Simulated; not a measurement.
# ZrO2: the cost of one run

Program: an electronic-structure code. Level of theory: DFT PBE, scalar-relativistic, plane waves, PAW. These are calculated values, not measurements.

### Step 1. The starting structure

It takes space group Pnma (No. 62, orthorhombic). Conventional cell: a = 7.666 Å, b = 3.448 Å, c = 5.426 Å, α = 90.00°, β = 90.00°, γ = 90.00°. Zr (site symmetry m) has 7 O at 2.07 to 2.25 Å in its first shell of neighbours. O (site symmetry m) is surrounded by 4 Zr at 2.15 to 2.25 Å. O (site symmetry m) is surrounded by 3 Zr at 2.07 to 2.12 Å.

As a file:

```
Zr O
1.0
     7.66609    0.00000    0.00000
     0.00000    6.89558    0.00000
     0.00000    0.00000   10.85168
Zr O
16 32
Direct
  0.83043 0.12500 0.07198
  0.83043 0.12500 0.57198
  0.83043 0.62500 0.07198
  0.83043 0.62500 0.57198
  0.33043 0.12500 0.17802
  0.33043 0.12500 0.67802
  0.33043 0.62500 0.17802
  0.33043 0.62500 0.67802
  0.66957 0.37500 0.32198
  0.66957 0.37500 0.82198
  0.66957 0.87500 0.32198
  0.66957 0.87500 0.82198
  0.16957 0.37500 0.42802
  0.16957 0.37500 0.92802
  0.16957 0.87500 0.42802
  0.16957 0.87500 0.92802
  0.10998 0.12500 0.05422
  0.10998 0.12500 0.55422
  0.10998 0.62500 0.05422
  0.10998 0.62500 0.55422
  0.35664 0.37500 0.06548
  0.35664 0.37500 0.56547
  0.35664 0.87500 0.06548
  0.35664 0.87500 0.56547
  0.85664 0.37500 0.18452
  0.85664 0.37500 0.68453
  0.85664 0.87500 0.18452
  0.85664 0.87500 0.68453
  0.60998 0.12500 0.19578
  0.60998 0.12500 0.69578
  0.60998 0.62500 0.19578
  0.60998 0.62500 0.69578
  0.39002 0.37500 0.30422
  0.39002 0.37500 0.80422
  0.39002 0.87500 0.30422
  0.39002 0.87500 0.80422
  0.14336 0.12500 0.31548
  0.14336 0.12500 0.81547
  0.14336 0.62500 0.31548
  0.14336 0.62500 0.81547
  0.64336 0.12500 0.43452
  0.64336 0.12500 0.93453
  0.64336 0.62500 0.43452
  0.64336 0.62500 0.93453
  0.89002 0.37500 0.44578
  0.89002 0.37500 0.94578
  0.89002 0.87500 0.44578
  0.89002 0.87500 0.94578
```

The runs take a perfect supercell of 48 atoms; the defect goes to fractional position (0.110, 0.125, 0.054).

### Step 2. The perfect supercell

input.yaml reads:

```yaml
crystal:
  lattice:
    - [7.666092, 0.0, 0.0]
    - [0.0, 6.895578, 0.0]
    - [0.0, 0.0, 10.851681]
  atoms:
    - { symbol: Zr, position: [0.830432, 0.125, 0.071977] }
    - { symbol: Zr, position: [0.830432, 0.125, 0.571977] }
    - { symbol: Zr, position: [0.830432, 0.625, 0.071977] }
    - { symbol: Zr, position: [0.830432, 0.625, 0.571977] }
    - { symbol: Zr, position: [0.330432, 0.125, 0.178023] }
    - { symbol: Zr, position: [0.330432, 0.125, 0.678023] }
    - { symbol: Zr, position: [0.330432, 0.625, 0.178023] }
    - { symbol: Zr, position: [0.330432, 0.625, 0.678023] }
    - { symbol: Zr, position: [0.669568, 0.375, 0.321977] }
    - { symbol: Zr, position: [0.669568, 0.375, 0.821977] }
    - { symbol: Zr, position: [0.669568, 0.875, 0.321977] }
    - { symbol: Zr, position: [0.669568, 0.875, 0.821977] }
    - { symbol: Zr, position: [0.169568, 0.375, 0.428023] }
    - { symbol: Zr, position: [0.169568, 0.375, 0.928023] }
    - { symbol: Zr, position: [0.169568, 0.875, 0.428023] }
    - { symbol: Zr, position: [0.169568, 0.875, 0.928023] }
    - { symbol: O, position: [0.10998, 0.125, 0.054223] }
    - { symbol: O, position: [0.10998, 0.125, 0.554223] }
    - { symbol: O, position: [0.10998, 0.625, 0.054223] }
    - { symbol: O, position: [0.10998, 0.625, 0.554223] }
    - { symbol: O, position: [0.356636, 0.375, 0.065475] }
    - { symbol: O, position: [0.356636, 0.375, 0.565475] }
    - { symbol: O, position: [0.356636, 0.875, 0.065475] }
    - { symbol: O, position: [0.356636, 0.875, 0.565475] }
    - { symbol: O, position: [0.856636, 0.375, 0.184525] }
    - { symbol: O, position: [0.856636, 0.375, 0.684525] }
    - { symbol: O, position: [0.856636, 0.875, 0.184525] }
    - { symbol: O, position: [0.856636, 0.875, 0.684525] }
    - { symbol: O, position: [0.60998, 0.125, 0.195777] }
    - { symbol: O, position: [0.60998, 0.125, 0.695777] }
    - { symbol: O, position: [0.60998, 0.625, 0.195777] }
    - { symbol: O, position: [0.60998, 0.625, 0.695777] }
    - { symbol: O, position: [0.39002, 0.375, 0.304223] }
    - { symbol: O, position: [0.39002, 0.375, 0.804223] }
    - { symbol: O, position: [0.39002, 0.875, 0.304223] }
    - { symbol: O, position: [0.39002, 0.875, 0.804223] }
    - { symbol: O, position: [0.143364, 0.125, 0.315475] }
    - { symbol: O, position: [0.143364, 0.125, 0.815475] }
    - { symbol: O, position: [0.143364, 0.625, 0.315475] }
    - { symbol: O, position: [0.143364, 0.625, 0.815475] }
    - { symbol: O, position: [0.643364, 0.125, 0.434525] }
    - { symbol: O, position: [0.643364, 0.125, 0.934525] }
    - { symbol: O, position: [0.643364, 0.625, 0.434525] }
    - { symbol: O, position: [0.643364, 0.625, 0.934525] }
    - { symbol: O, position: [0.89002, 0.375, 0.445777] }
    - { symbol: O, position: [0.89002, 0.375, 0.945777] }
    - { symbol: O, position: [0.89002, 0.875, 0.445777] }
    - { symbol: O, position: [0.89002, 0.875, 0.945777] }
basis:
  ecutwfc: 420
  fft_grid_basis: typed
kpoints:
  mp_grid: { grid: [2, 2, 1] }
hamiltonian:
  xc: pbe
  pseudopotentials: { kind: paw }
scf:
  occupations: { method: gaussian, width: 0.05 }
output:
  forces: true
  stress: false
  eigenvalues: true
  bader: false
  write_density: true
  volumetric_format: npy
```

Launch:

```bash
dft run input.yaml --threads 4 --pin off --max-ram 10240MiB --backend cpu --events-out ev --progress --plain --runs-dir out
```

**Question.** How long does this run take on 4 threads of Arm Neoverse V1, shared host, and how much memory does it need?

About 11 s, with a peak of 2.6 GiB.
